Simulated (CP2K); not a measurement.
# Te2Pd (Merenskyite) (P-3m1) in CP2K: notebook

One crystal, Te2Pd (Merenskyite), is run at these levels: PBEsol, r2SCAN, TB-mBJ; tasks: band structure.

All numbers are computed with CP2K 2026.2; they aren't measurements. Logs are shortened: lines on timing, memory, paths and dates and some standing lists are left out, and cuts for length are marked.

## 1. The crystal as given

It takes space group P-3m1 (No. 164, trigonal). The conventional cell has a = 4.037 Å, b = 4.037 Å, c = 5.126 Å, α = 90.00°, β = 90.00°, γ = 120.00°. Te (site symmetry 3m) has 3 Pd at 2.66 Å as nearest neighbours. Pd (site symmetry -3m) has 6 Te at 2.66 Å as nearest neighbours.

## 2. Band structure, PBEsol

Input file te2pd_bands.inp:

```
&GLOBAL
  PROJECT te2pd_bands
  RUN_TYPE ENERGY_FORCE
  PRINT_LEVEL LOW
&END GLOBAL
&FORCE_EVAL
  METHOD QS
  STRESS_TENSOR ANALYTICAL
  &DFT
    BASIS_SET_FILE_NAME BASIS_MOLOPT_UZH
    POTENTIAL_FILE_NAME POTENTIAL_UZH
    &MGRID
      CUTOFF 500
      REL_CUTOFF 60
      NGRIDS 5
    &END MGRID
    &QS
      METHOD GPW
      EPS_DEFAULT 1.0E-10
    &END QS
    &KPOINTS
      SCHEME MONKHORST-PACK 8 8 5
      GAMMA_CENTERED T
      SYMMETRY T
      SYMMETRY_BACKEND SPGLIB
    &END KPOINTS
    &SCF
      SCF_GUESS ATOMIC
      EPS_SCF 1.0E-6
      MAX_SCF 100
      ADDED_MOS 15
      CHOLESKY OFF
      EPS_EIGVAL 1.0E-7
      &DIAGONALIZATION ON
        ALGORITHM STANDARD
      &END DIAGONALIZATION
      &MIXING ON
        METHOD BROYDEN_MIXING
        ALPHA 0.4
        BETA 1.5
        NBUFFER 8
      &END MIXING
      &SMEAR ON
        METHOD FERMI_DIRAC
        ELECTRONIC_TEMPERATURE [K] 116.045
      &END SMEAR
    &END SCF
    &XC
      &XC_FUNCTIONAL
        &GGA_X_PBE_SOL
        &END GGA_X_PBE_SOL
        &GGA_C_PBE_SOL
        &END GGA_C_PBE_SOL
      &END XC_FUNCTIONAL
    &END XC
    &PRINT
      &KPOINTS ON
      &END KPOINTS
      &MULLIKEN ON
      &END MULLIKEN
      &MO ON
        ENERGIES T
        OCCUPATION_NUMBERS T
        &EACH
          QS_SCF 0
        &END EACH
        ADD_LAST NUMERIC
      &END MO
      &LOWDIN ON
      &END LOWDIN
      &HIRSHFELD ON
        SHAPE_FUNCTION DENSITY
      &END HIRSHFELD
      &BAND_STRUCTURE
        FILE_NAME bands.bs
        ADDED_MOS 6
        &KPOINT_SET
          UNITS B_VECTOR
          NPOINTS 8
          SPECIAL_POINT GAMMA 0.00000000 0.00000000 0.00000000
          SPECIAL_POINT M 0.50000000 0.00000000 0.00000000
          SPECIAL_POINT K 0.33333333 0.33333333 0.00000000
          SPECIAL_POINT GAMMA 0.00000000 0.00000000 0.00000000
          SPECIAL_POINT A 0.00000000 0.00000000 0.50000000
          SPECIAL_POINT L 0.50000000 0.00000000 0.50000000
          SPECIAL_POINT H 0.33333333 0.33333333 0.50000000
          SPECIAL_POINT A 0.00000000 0.00000000 0.50000000
        &END KPOINT_SET
        &KPOINT_SET
          UNITS B_VECTOR
          NPOINTS 8
          SPECIAL_POINT L 0.50000000 0.00000000 0.50000000
          SPECIAL_POINT M 0.50000000 0.00000000 0.00000000
        &END KPOINT_SET
        &KPOINT_SET
          UNITS B_VECTOR
          NPOINTS 8
          SPECIAL_POINT K 0.33333333 0.33333333 0.00000000
          SPECIAL_POINT H 0.33333333 0.33333333 0.50000000
        &END KPOINT_SET
      &END BAND_STRUCTURE
    &END PRINT
  &END DFT
  &SUBSYS
    &CELL
      A 4.0365000000 0.0000000000 0.0000000000
      B -2.0182500000 3.4957115424 0.0000000000
      C 0.0000000000 0.0000000000 5.1262000000
      PERIODIC XYZ
    &END CELL
    &COORD
      SCALED
      Te  0.6666666667 0.3333333333 0.7500000000
      Te  0.3333333333 0.6666666667 0.2500000000
      Pd  0.0000000000 0.0000000000 0.0000000000
    &END COORD
    &KIND Te
      BASIS_SET TZVP-MOLOPT-PBE-GTH-q6
      POTENTIAL GTH-PBE-q6
    &END KIND
    &KIND Pd
      BASIS_SET TZVP-MOLOPT-PBE-GTH-q18
      POTENTIAL GTH-PBE-q18
    &END KIND
    &PRINT
      &ATOMIC_COORDINATES ON
      &END ATOMIC_COORDINATES
      &CELL ON
      &END CELL
      &SYMMETRY ON
      &END SYMMETRY
    &END PRINT
  &END SUBSYS
  &PRINT
    &FORCES ON
    &END FORCES
    &STRESS_TENSOR ON
    &END STRESS_TENSOR
  &END PRINT
&END FORCE_EVAL
```

Potentials or basis: POTENTIAL_UZH Te GTH-PBE-q6, Pd GTH-PBE-q18; TZVP-MOLOPT-PBE-GTH basis.

Command:

```sh
$ OMP_NUM_THREADS=2 cp2k.psmp -i te2pd_bands.inp -o te2pd_bands.out
```

te2pd_bands.out:

```text

 CP2K| version string:                                       CP2K version 2026.2
 CP2K| Input file name                                           te2pd_bands.inp

 GLOBAL| Force Environment number                                              1
 GLOBAL| Basis set file name                                    BASIS_MOLOPT_UZH
 GLOBAL| Potential file name                                       POTENTIAL_UZH
 GLOBAL| MM Potential file name                                     MM_POTENTIAL
 GLOBAL| Coordinate file name                                      __STD_INPUT__
 GLOBAL| Method name                                                        CP2K
 GLOBAL| Project name                                                te2pd_bands
 GLOBAL| Run type                                                   ENERGY_FORCE
 GLOBAL| FFT library                                                       FFTW3
[... 5 lines left out ...]
 GLOBAL| Global print level                                                  LOW
 GLOBAL| Total number of message passing processes                             1
 GLOBAL| Number of threads for this process                                    2
 GLOBAL| CPU model name                                                  UNKNOWN

 CELL| Volume [angstrom^3]:                                            72.332936
 CELL| Vector a [angstrom]:       4.037     0.000     0.000   |a| =     4.036500
 CELL| Vector b [angstrom]:      -2.018     3.496     0.000   |b| =     4.036500
 CELL| Vector c [angstrom]:       0.000     0.000     5.126   |c| =     5.126200
 CELL| Angle (b,c), alpha [degree]:                                    90.000000
 CELL| Angle (a,c), beta  [degree]:                                    90.000000
 CELL| Angle (a,b), gamma [degree]:                                   120.000000
 CELL| Numerically orthorhombic:                                              NO
 CELL| Periodicity                                                           XYZ

 CELL_REF| Volume [angstrom^3]:                                        72.332936
 CELL_REF| Vector a [angstrom     4.037     0.000     0.000   |a| =     4.036500
 CELL_REF| Vector b [angstrom    -2.018     3.496     0.000   |b| =     4.036500
 CELL_REF| Vector c [angstrom     0.000     0.000     5.126   |c| =     5.126200
 CELL_REF| Angle (b,c), alpha [degree]:                                90.000000
 CELL_REF| Angle (a,c), beta  [degree]:                                90.000000
 CELL_REF| Angle (a,b), gamma [degree]:                               120.000000
 CELL_REF| Numerically orthorhombic:                                          NO
 CELL_REF| Periodicity                                                       XYZ
[... 9 lines left out ...]
 TOTAL NUMBERS AND MAXIMUM NUMBERS

  Total number of            - Atomic kinds:                                   2
                             - Atoms:                                          3
                             - Shell sets:                                     3
                             - Shells:                                        25
                             - Primitive Cartesian functions:                 15
                             - Cartesian basis functions:                     77
                             - Spherical basis functions:                     69

  Maximum angular momentum of- Orbital basis functions:                        3
                             - Local part of the GTH pseudopotential:          2
                             - Non-local part of the GTH pseudopotential:      4

 MODULE QUICKSTEP: ATOMIC COORDINATES IN ANGSTROM

   Atom Kind Element         X             Y             Z       Z(eff)     Mass
      1    1 Te   52      2.018250      1.165237      3.844650   6.0000 127.6000
      2    1 Te   52     -0.000000      2.330474      1.281550   6.0000 127.6000
      3    2 Pd   46      0.000000      0.000000      0.000000  18.0000 106.4200

 Crystal Symmetry Information
[... 32 lines left out ...]
 MO| E(Fermi):            0.304681 a.u.          8.290793 eV
 MO| Band gap:            0.055530 a.u.          1.511059 eV

 [... the levels of further k-points ...]

 !-----------------------------------------------------------------------------!
                     Mulliken Population Analysis

 #  Atom  Element  Kind  Atomic population                           Net charge
       1     Te       1          5.624896                              0.375104
       2     Te       1          5.624897                              0.375103
       3     Pd       2         18.750206                             -0.750206
 # Total charge                             30.000000                  0.000000

 !-----------------------------------------------------------------------------!

 !-----------------------------------------------------------------------------!
                           Hirshfeld Charges

  #Atom  Element  Kind  Ref Charge     Population                    Net charge
      1       Te     1       6.000          6.106                        -0.106
      2       Te     1       6.000          6.106                        -0.106
      3       Pd     2      18.000         17.787                         0.213

  Total Charge                                                            0.000
 !-----------------------------------------------------------------------------!

 LOWDIN POPULATION ANALYSIS

 #  Atom  Element  Kind  Atomic population                           Net charge
       1     Te       1          4.219342                              1.780658
       2     Te       1          4.219342                              1.780658
       3     Pd       2         21.561316                             -3.561316
 # Total charge                             30.000000                  0.000000

 KPOINTS| Band Structure Calculation
 KPOINTS| Number of k-point sets                                               3
 KPOINTS| Number of added MOs/bands                                            6
 KPOINTS| Number of k-points in set    1                                      57
 KPOINTS| In units of b-vector [2pi/Bohr]
 KPOINTS| Special point     1       GAMMA     0.000000     0.000000     0.000000
 KPOINTS| Special point     2           M     0.500000     0.000000     0.000000
 KPOINTS| Special point     3           K     0.333333     0.333333     0.000000
 KPOINTS| Special point     4       GAMMA     0.000000     0.000000     0.000000
 KPOINTS| Special point     5           A     0.000000     0.000000     0.500000
 KPOINTS| Special point     6           L     0.500000     0.000000     0.500000
 KPOINTS| Special point     7           H     0.333333     0.333333     0.500000
 KPOINTS| Special point     8           A     0.000000     0.000000     0.500000
 KPOINTS| Number of k-points in set    2                                       9
 KPOINTS| In units of b-vector [2pi/Bohr]
 KPOINTS| Special point     1           L     0.500000     0.000000     0.500000
 KPOINTS| Special point     2           M     0.500000     0.000000     0.000000
 KPOINTS| Number of k-points in set    3                                       9
 KPOINTS| In units of b-vector [2pi/Bohr]
 KPOINTS| Special point     1           K     0.333333     0.333333     0.000000
 KPOINTS| Special point     2           H     0.333333     0.333333     0.500000

 ENERGY| Total FORCE_EVAL ( QS ) energy [hartree]           -142.841096869219029

 FORCES| Atomic forces [hartree/bohr]
 FORCES|   Atom     x               y               z               |f|
 FORCES|      1 -2.51710136E-10 -3.20621412E-08 -2.17082530E-02   2.17082530E-02
 FORCES|      2 -1.09163825E-10  3.14512030E-08  2.17082428E-02   2.17082428E-02
 FORCES|      3  6.67875775E-10 -1.03729799E-10  8.76692545E-09   8.79294033E-09
 FORCES| Sum     3.07001814E-10 -7.14668069E-10 -1.43487074E-09
 FORCES| Total atomic force                                       1.63213192E-09

 STRESS| Analytical stress tensor [bar]
 STRESS|                        x                   y                   z
 STRESS|      x        6.59843202798E+04   1.70630965496E-02  -1.33289032183E-03
 STRESS|      y        1.70630965496E-02   6.59844552403E+04  -3.56946453790E-02
 STRESS|      z       -1.33289032183E-03  -3.56946453790E-02   5.63554046712E+04
 STRESS| 1/3 Trace                                             6.27747267304E+04
 STRESS| Determinant                                           2.45368018382E+14

 STRESS| Eigenvectors and eigenvalues of the analytical stress tensor [bar]
 STRESS|                        1                   2                   3
 STRESS| Eigenvalues   5.63554046711E+04   6.59843181559E+04   6.59844573643E+04
 STRESS|      x           0.000000138419      0.992342297788      0.123518274037
 STRESS|      y           0.000003706974     -0.123518274037      0.992342297781
 STRESS|      z           0.999999999993      0.000000320520     -0.000003695685
```

It took 23 s on 2 threads of Arm Neoverse V2, shared host; peak memory 0.39 GiB.

What came out:

| Item | Value |
| --- | --- |
| Free energy | -3886.9039 eV |
| Pressure | 6.3 GPa |
| Largest force | 1.116 eV/Å |
| Band gap on the k mesh | none (metal or under the smearing width) |
| Mulliken charges | Te +0.38; Pd -0.75 e |
| Hirshfeld charges | Te -0.11; Pd +0.21 e |

Forces on the atoms (eV/Å):
```
Te   0.000  0.000 -1.116
Te   0.000  0.000  1.116
Pd   0.000  0.000  0.000
```

Levels at the corners of the path, in eV from the Fermi level:
```tsv
point	band 11	band 12	band 13	band 14	band 15	band 16	band 17	band 18	band 19	band 20
Γ	-3.69	-2.39	-0.28	-0.28	0.84	0.84	1.73	3.23	5.06	6.51
M	-3.49	-3.38	-3.35	-3.09	-2.53	0.10	2.40	3.70	5.82	6.36
K	-4.21	-3.55	-1.94	-1.94	-1.68	-0.39	-0.39	3.86	6.79	8.07
Γ	-3.69	-2.39	-0.28	-0.28	0.84	0.84	1.73	3.23	5.06	6.51
A	-3.72	-2.01	-0.92	-0.89	-0.89	1.90	1.90	4.62	5.25	5.25
L	-3.51	-3.38	-3.05	-2.40	-0.43	0.39	1.22	5.16	5.27	7.20
H	-3.94	-3.84	-3.41	-2.74	-2.74	2.45	2.45	7.21	7.35	7.35
A	-3.72	-2.01	-0.92	-0.89	-0.89	1.90	1.90	4.62	5.25	5.25
L	-3.51	-3.38	-3.05	-2.40	-0.43	0.39	1.22	5.16	5.27	7.20
M	-3.49	-3.38	-3.35	-3.09	-2.53	0.10	2.40	3.70	5.82	6.36
K	-4.21	-3.55	-1.94	-1.94	-1.68	-0.39	-0.39	3.86	6.79	8.07
H	-3.94	-3.84	-3.41	-2.74	-2.74	2.45	2.45	7.21	7.35	7.35
```

Caveat: Mulliken charges move with the basis; the potentials were made for another functional, which shifts forces and pressure; spin-orbit coupling is left out, which moves the levels of the heavy elements; the cell's inner coordinates are idealised or old, which leaves forces on the atoms; the basis of atomic orbitals isn't converged, which shifts pressures, moduli and gaps.

[end of part 1 of 2]
